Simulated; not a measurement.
# SiC (F-43m): band structure

Does SiC (F-43m) have a gap, and where are its band edges? The task is a band structure, for SiC (F-43m).

All numbers are computed with an electronic-structure code through its Python package. Level of theory: DFT PBE, plane waves, PAW.

**Measured values to compare with.**

“Insight into the structural, elastic and electronic properties of a new orthorhombic 6O-SiC polytype”, 2020, pmc:7200658 quotes, for a bulk crystal of SiC: band gap 2.4 eV (indirect).

The results are compared with them further down.

**1. The structure**

The structure is cubic, space group F-43m (No. 216). Conventional cell: a = 4.358 Å, b = 4.358 Å, c = 4.358 Å, α = 90.00°, β = 90.00°, γ = 90.00°. Si (site symmetry -43m) has 4 C at 1.89 Å as nearest neighbours. Around C (site symmetry -43m) lie 4 Si at 1.89 Å.

The script reads sic.xyz:

```xyz
2
Lattice="0.0 2.179 2.179 2.179 0.0 2.179 2.179 2.179 0.0" Properties=species:S:1:pos:R:3 pbc="T T T"
Si    0.00000000    0.00000000    0.00000000
C     1.08950000    1.08950000    1.08950000
```

**2. The script**

Contents of sic_bands.py:

```python
import dft
import matplotlib.pyplot as plt
import numpy as np

FUNCTIONAL = "PBE"
OCCUPATIONS = "fixed"
CUTOFF = 510
N_EMPTY = 6

structure = dft.Crystal.from_extxyz("sic.xyz")

path = [
    ("K", (-0.375, 0.0, 0.375)),
    ("G", (0.0, 0.0, 0.0)),
    ("L", (0.0, 0.0, 0.5)),
    ("W", (-0.5, -0.25, 0.25)),
    ("X", (-0.5, -0.5, 0.0)),
]
setup = (
    structure.calculation()
    .pseudopotentials("paw")
    .functional(FUNCTIONAL)
    .kpoints(7, center="gamma")
    .occupations(OCCUPATIONS)
    .basis(CUTOFF)
    .band_structure([point for _, point in path], intervals=4)
    .scf(extra_bands=N_EMPTY)
)
outcome = setup.run()
report = outcome.report

for key in ("converged", "n_iterations", "n_electrons", "n_kpoints", "n_pw", "n_symmetry_ops", "free_energy_ev", "fermi_energy_ev"):
    print(f"{key:18s} {report[key]}")

bands = outcome.band_structure()
fermi = bands.fermi_energy_ev
print(f"zero of the bands: {fermi:.3f} eV, the Fermi level found on the SCF mesh")
reciprocal = 2 * np.pi * np.linalg.inv(outcome.lattice.cell_ang).T
steps = np.linalg.norm(np.diff(bands.kpoints_frac @ reciprocal, axis=0), axis=1)
distance = np.concatenate([[0], np.cumsum(steps)])
fig, ax = plt.subplots(figsize=(5, 4))
for channel, colour in zip(bands.channels, ("C0", "C3")):
    ax.plot(distance, channel.eigenvalues_ev - fermi, colour, lw=1)
ax.set_xticks(distance[::4], [label for label, _ in path])
ax.set(ylim=(-4, 4), ylabel="E - E_F (eV)", xlim=(0, distance[-1]))
ax.grid(axis="x")
fig.savefig("bands.png", dpi=100)
first = bands.channels[0].eigenvalues_ev - fermi
near = np.argsort(np.abs(first.mean(axis=0)))[:4]
for band in sorted(near):
    print(f"band {band + 1}: {first[:, band].min():.3f} to {first[:, band].max():.3f} eV")
```

**3. The run**

On the command line:

```sh
python sic_bands.py
```

Output:

```text
converged          True
n_iterations       6
n_electrons        8.0
n_kpoints          20
n_pw               537
n_symmetry_ops     24
free_energy_ev     -887.1564808494023
fermi_energy_ev    9.48238491962966
zero of the bands: 9.482 eV, the Fermi level found on the SCF mesh
band 2: -8.536 to 0.000 eV
band 3: -5.541 to 0.000 eV
band 4: -4.686 to 0.000 eV
band 5: 1.357 to 6.846 eV
```

Wall time 2.3 s (1 thread of Arm Neoverse V1, shared host); peak memory 0.34 GiB.

Lines on the test bed's own set-up are left out of the output.

**4. What the engine kept of the run**

The report of the run holds:

```tsv
item	value
SCF cycles in all	6
k-points solved	20
plane waves	537
bands	10
valence electrons	8
free energy (eV)	-887.15648
Fermi level (eV)	9.482
lowest empty less highest filled level on the mesh, by band count (eV)	1.597
```

**5. Band structure**

The run's results hold a band table, bands.tsv.

bands.tsv at the labelled points (eV, zero at the valence-band top; the bands nearest the gap):

```tsv
point	band 1	band 2	band 3	band 4	band 5	band 6	band 7	band 8
K	-10.39	-7.27	-5.54	-2.60	3.11	7.77	11.84	12.45
Γ	-15.40	0.00	0.00	0.00	6.21	7.31	7.31	7.31
L	-11.84	-8.54	-1.05	-1.05	5.43	7.23	7.23	10.04
W	-10.15	-7.02	-4.99	-4.69	5.21	9.44	9.45	9.77
X	-10.38	-7.80	-3.19	-3.19	1.36	4.32	14.02	14.02
```

Highest filled and lowest empty level along the path:

```
distance (1/Å)  highest filled (eV)  lowest empty (eV)
          0.00                -2.60               3.11
          1.53                 0.00               6.21
          2.78                -1.05               5.43
          3.80                -4.69               5.21
          4.52                -3.19               1.36
```

**6. Outcome**

| quantity | value |
| --- | --- |
| free energy | -887.1565 eV (-443.5782 eV/atom) |
| gap on the path | 1.36 eV, indirect |
| valence top / conduction bottom | at Γ / at X |

**Reading.** The path gives a gap of 1.36 eV, indirect (valence top at Γ, conduction bottom at X); points off the path could narrow it. Measured gap of SiC: 2.4 eV (indirect; quoted in “Insight into the structural, elastic and electronic properties of a new orthorhombic 6O-SiC polytype”, 2020, pmc:7200658). This calculation gives 1.36 eV (-43.4 %). Semilocal functionals underestimate gaps, which is the main cause of such a shortfall; excitons and temperature, left out, lower measured gaps and so can't explain it. The Fermi level of a run with fixed occupations marks the highest occupied state on its mesh, not mid-gap. The zero of the levels is a convention of the potentials, so an absolute Fermi energy is no work function. Levels are Kohn-Sham eigenvalues on this mesh.
